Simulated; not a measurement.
**Pressure against volume: LaP**

```xyz
2
Lattice="0.0000 3.0333 3.0333 3.0333 0.0000 3.0333 3.0333 3.0333 0.0000" Properties=species:S:1:pos:R:3 pbc="T T T"
La    0.0000    0.0000    0.0000
P     3.0333    3.0333    3.0333
```

The cell is the one relaxed in the Materials Project (mp-2384), not relaxed further here; entries there can be hypothetical.

No spin–orbit coupling, which matters for the heavy atoms here.

Levels of theory: DFT, r2SCAN, all-electron LAPW, scalar-relativistic; DFT, r2SCAN, PAW with the program's default frozen-core files, scalar-relativistic.

For LAPW: a Γ-centred 12×12×12 k mesh, Fermi–Dirac smearing of 0.05 eV, basis error target 1 meV/atom, no spin polarisation. PAW takes a cutoff of 500 eV at this cell (files made with PBE, cores remade for this functional). The runs share mesh, smearing and spin set-up. Plane-wave (PAW) pressures include the program's estimate of the Pulay term.

The cell above is scaled evenly, with fractional coordinates and shape held.

| V/V(cell) | V (Å³/atom) | P, LAPW (GPa) | P, PAW (GPa) | free energy over the lowest listed, PAW (meV/atom) |
| --- | --- | --- | --- | --- |
| 0.9405 | 26.247 | 5.49 | 5.47 | 28.0 |
| 0.9800 | 27.350 | 1.80 | 1.79 | 3.4 |
| 1.0000 | 27.908 | 0.19 | 0.18 | 0.0 |
| 1.0200 | 28.466 | -1.27 | -1.28 | 2.0 |
| 1.0600 | 29.582 | -3.79 | -3.80 | 19.9 |

Q: What do Birch–Murnaghan fits to the pressures give?

A: LAPW: V0 = 27.98 Å³/atom, B0 = 76 GPa, B0′ = 3.9; PAW: V0 = 27.97 Å³/atom, B0 = 76 GPa, B0′ = 3.9.

PAW's V0 lies -0.02 % from the all-electron value and its B0 0.0 %. Symmetry fixes shape and coordinates here, so this is the relaxed modulus.

Run times: 10 timed runs behind this (inputs of 2 atoms) took 7.6 to 16 s of wall time each (median 11 s), on one thread (processor not recorded). The program was a development build.
